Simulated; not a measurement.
Computed with DFT PBE, scalar-relativistic, plane waves, PAW. All cells share a 420 eV cutoff and Γ-centred k meshes spaced at most about 0.3 Å⁻¹ (about 0.25 or finer for metals, 2π included). No spin polarisation.

Temperature and zero-point effects are left out.

Question: Order these relaxed structures of YSi by energy, lowest first, with the energy over the lowest of them.
A.

```xyz
4
Lattice="0.0000 3.4960 3.4960 3.4960 0.0000 3.4960 3.4960 3.4960 0.0000" Properties=species:S:1:pos:R:3 pbc="T T T"
Y     1.7480    1.7480    1.7480
Y     0.0000    0.0000    0.0000
Si    5.2440    5.2440    5.2440
Si    3.4960    3.4960    3.4960
```

B.

```xyz
4
Lattice="3.8429 0.0000 0.0000 -1.9214 3.3280 0.0000 0.0000 0.0000 7.8519" Properties=species:S:1:pos:R:3 pbc="T T T"
Y     0.0000    0.0000    0.0000
Y     0.0000    0.0000    3.9259
Si    1.9214    1.1093    1.9630
Si    0.0000    2.2187    5.8889
```

C.

```xyz
4
Lattice="2.1394 -5.2779 0.0000 2.1394 5.2779 0.0000 0.0000 0.0000 3.8430" Properties=species:S:1:pos:R:3 pbc="T T T"
Y     2.1394    3.7966    2.8822
Y     2.1394   -3.7966    0.9607
Si    2.1394    0.8043    2.8822
Si    2.1394   -0.8043    0.9607
```

Answer: C (0 meV/atom), B (493 meV/atom), A (990 meV/atom). Forms: C CrB type, Cmcm; B P6_3/mmc; A NaTl (B32) type, Fd-3m. Counting Si atoms around Y (those within 1.25 times the shortest such distance or 1.15 times the sum of covalent radii; a plus sign parts nearer from farther groups): C has Y 7; B has Y 6; A has Y 4+6. C holds Si–Si chains (shortest 2.51 Å) (bonds between like non-metal atoms; other contacts aren't counted). Origin: A and B, invented; C, reached from a Materials Project cell.

Cells relaxed within their symmetry can be saddle points. Some candidate types were left out of the draw beforehand, so a known form may be missing.
